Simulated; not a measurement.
## SbAs: do energies and stresses tell the same story?

All numbers below come from an electronic-structure code, DFT r2SCAN, scalar-relativistic, plane waves, PAW.

Cutoff 500 eV; k points 12×12×12 on the computed 2-atom cell (Γ-centred); Gaussian smearing, width 0.10 eV; no spin polarisation.

Relaxed cell: R-3m, a = 4.099 Å, b = 4.099 Å, c = 10.076 Å, α = 90.00°, β = 90.00°, γ = 120.00°, 2 atoms in the primitive cell. Whether it is the stable form of this composition wasn't checked.

Energies at zero smearing and pressures from the stress tensor, at volumes with shape and atoms relaxed:
| V (Å³/atom) | E − E(first) (meV/atom) | P (GPa) |
| --- | --- | --- |
| 22.971 | 0.00 | 5.12 |
| 23.704 | -16.65 | 2.33 |
| 24.438 | -21.70 | 0.00 |
| 25.171 | -17.15 | -1.97 |
| 25.904 | -4.30 | -3.66 |

Q: Check P = −dE/dV between neighbouring volumes, and get the bulk modulus from the pressures alone.

A: With 1 eV/Å³ = 160.2 GPa:
| middle V (Å³/atom) | −ΔE/ΔV (GPa) | mean P (GPa) |
| --- | --- | --- |
| 23.338 | 3.639 | 3.726 |
| 24.071 | 1.104 | 1.166 |
| 24.804 | -0.994 | -0.981 |
| 25.537 | -2.809 | -2.815 |

The two differ by 0.09 GPa at most. The mean of two end pressures misses the average over a step by about ΔV² P″/12, up to 0.05 GPa here; with that taken off 0.04 GPa remains. The stress is the derivative of the free energy, not of the energy at zero smearing, and with free energies 0.00 GPa remains. Around V = 24.438 Å³/atom, the two neighbours give B = −V ΔP/ΔV = 24.438 × 4.29 / 1.466 = 71.6 GPa, against B0 = 70.7 GPa from the Birch–Murnaghan fit of the energies.

Wall-clock times with 2 atoms in the input, where recorded: r2SCAN fixed-volume relaxation (4 runs), 32 to 44 s each on one thread of Arm Neoverse V2; r2SCAN single point, 70 s on one thread of Arm Neoverse V2; r2SCAN cell relaxation, 2.3 min on one thread of Arm Neoverse V1. Each time covers all that its run computed. The hosts were shared with other jobs. The program was a development build.
